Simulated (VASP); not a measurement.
Runs of VASP 6.6.1 on ZrO2. Symmetry: Pca2_1, No. 29, orthorhombic system. The conventional cell has a = 5.260 Å, b = 5.068 Å, c = 5.077 Å, α = 90.00°, β = 90.00°, γ = 90.00°. Zr (site symmetry 1) has 7 O at 2.05 to 2.26 Å as nearest neighbours. O (site symmetry 1) has 4 Zr at 2.11 to 2.26 Å as nearest neighbours. Around O (site symmetry 1) lie 3 Zr at 2.05 to 2.15 Å. Measurements of this composition are mostly on another form, of space group No. 14.

| level | potentials or basis | gap on the mesh (eV) | pressure (GPa) | largest force (eV/Å) |
| --- | --- | --- | --- | --- |
| LDA | VASP PAW LDA potentials, release 64 (Zr_sv, O) | 3.76 | -5.6 | 0.20 |
| RPBE | VASP PAW PBE potentials, release 64 (Zr_sv, O) | 3.91 | 11.0 | 0.25 |
| PBEsol | VASP PAW PBE potentials, release 64 (Zr_sv, O) | 3.81 | -0.5 | 0.21 |
| PBE | VASP PAW PBE potentials, release 64 (Zr_sv, O) | 3.87 | (a) | (b) |
| BLYP | VASP PAW PBE potentials, release 64 (Zr_sv, O) | 3.91 | 13.7 | 0.26 |
| revPBE | VASP PAW PBE potentials, release 64 (Zr_sv, O) | 3.90 | (c) | (d) |

Alike in all rows: task band structure; no spin polarisation; cell as given; k mesh 4 × 4 × 4; cutoff (eV) 520; smearing fermi-dirac 0.05 eV.

Problem. Estimate the missing entries.

Solution. (a) 6.5; (b) 0.23; (c) 9.8; (d) 0.24.

Caveats: the PAW data sets were made with another functional, which shifts forces and pressure a little (some runs).

A k mesh can miss the band edges, and the runs leave out spin-orbit coupling on Zr.

Wall times with 12 atoms in the input: BLYP band structure, 15 min; RPBE band structure, 15 min; PBEsol band structure, 16 min; LDA band structure, 17 min; PBE band structure, 18 min; revPBE band structure, 18 min. They ran on one MPI rank of Intel Xeon Platinum 8488C (Sapphire Rapids). Launch command: `mpirun -np 1 vasp_std > vasp.out`. This isn't a like-for-like benchmark. The hosts were shared, so the times are rough.
